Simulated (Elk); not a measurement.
## ZnS under changes of volume

One of the cells (19.727 Å³/atom); the others are scaled copies at fixed shape and fractional positions:

```
Zn S
1.0
     0.00000    2.70200    2.70200
     2.70200    0.00000    2.70200
     2.70200    2.70200    0.00000
Zn S
1 1
Direct
  0.75000 0.75000 0.75000
  0.00000 0.00000 0.00000
```

* Program: Elk 11.2.3 (patched build)
* Functional: LDA
* Potentials or basis: APW+lo converged
* rgkmax: 10
* k mesh: 9 × 9 × 9
* Occupations: fermi-dirac, width 0.05 eV
* Spin: no spin polarisation

```csv
volume (Å³/atom),energy over the lowest point (meV/atom),gap on the mesh (eV)
18.543,0.00,2.14
18.938,1.75,2.04
19.332,7.61,1.95
19.727,17.08,1.86
20.121,?,?
20.516,45.37,1.69
20.910,63.53,1.61
```

What does the run at 20.121 Å³/atom give?

Energy over the lowest point 29.79 meV/atom; gap on the mesh 1.77 eV.

Worked out: A Birch-Murnaghan fit of order 3 (a polynomial in V^(-2/3)) to the other rows has its minimum at 18.58 Å³/atom with B0 = V·E''(V) = 86 GPa and B' = 4.4. It gives 29.77 meV/atom at 20.121 Å³/atom, against the run's 29.79. A straight line through the other rows of the gap, of slope -4.4 eV per unit of ln V (its deformation potential), gives 1.78 eV, against the run's 1.77.

Energies are extrapolated to zero smearing.

Caveats: some core charge leaks from the spheres.

Time and hardware: 7 timed runs behind this (LDA equation of state; inputs of 2 atoms) took 3.1 to 4.2 min of wall time each (median 3.3 min), on 4 threads of Intel Xeon at 2.5 GHz (Skylake/Cascade Lake). Launch command: `OMP_NUM_THREADS=4 elk`. The hosts were shared with other jobs.
